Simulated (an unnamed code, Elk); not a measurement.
HoP: Kohn–Sham core eigenvalues

```xyz
2
Lattice="0.0000 2.8130 2.8130 2.8130 0.0000 2.8130 2.8130 2.8130 0.0000" Properties=species:S:1:pos:R:3 pbc="T T T"
Ho    0.0000    0.0000    0.0000
P     2.8130    2.8130    2.8130
```

Atom numbers follow the list: Ho1, P2.

The cell is COD entry 9008645, as deposited and not checked against the literature; nothing was relaxed.

Semilocal functionals without a Hubbard term describe localised f shells poorly; where the shell is localised, the real material differs.

Runs of this kind can end on a higher state of the open shell or of the magnetic order, so this needn't be the ground state of the method.

Theory: Elk 11.2.3 with local patches, DFT, PBE, all-electron APW+lo, Dirac cores, scalar-relativistic bands.

Numerical set-up: a Γ-centred 10×10×10 k mesh, Fermi–Dirac smearing of 0.0544 eV, R·Kmax = 8 on the mean sphere radius, lmax = 10, spin-polarised from start moments Ho1 up, ending with a cell moment of 3.87 μB; Elk's stock basis has no local orbital for empty d or f shells, so empty levels can lie too high; the unnamed code's LAPW agrees with Elk's plain run of this crystal in finding no gap and within 0.2 μB a magnetic atom in the moment (where the two part, Elk's levels and gaps are left out).

Levels are Kohn–Sham eigenvalues in eV below the Fermi level. Cores are solved by the Dirac equation on point nuclei, without Breit or QED terms; the bands are scalar-relativistic. These are initial-state values: measured binding energies are usually larger (except deep s levels of the heaviest atoms), while splittings and shifts carry over better.

P2 (sphere radius 2.15 bohr, 13.27 e inside): 1s 2076.5, 2s 166.72, 2p1/2 117.81, 2p3/2 116.89

(1) List the core levels of Ho1.

(2) What are the spin–orbit splittings of the core shells of P2?

Results:

(1) 1s 55436.3, 2s 9266.9, 2p1/2 8819.1, 2p3/2 7962.1, 3s 2069.7, 3p1/2 1873.95, 3p3/2 1694.97, 3d3/2 1359.76, 3d5/2 1320.66, 4s 408.34, 4p1/2 330.61, 4p3/2 290.36, 4d3/2 162.45, 4d5/2 155.13.

(2) 2p 0.9 eV.

Wall time with 2 atoms in the input: unnamed code, 81 s, on one thread (processor not recorded). The unnamed code was a development build.
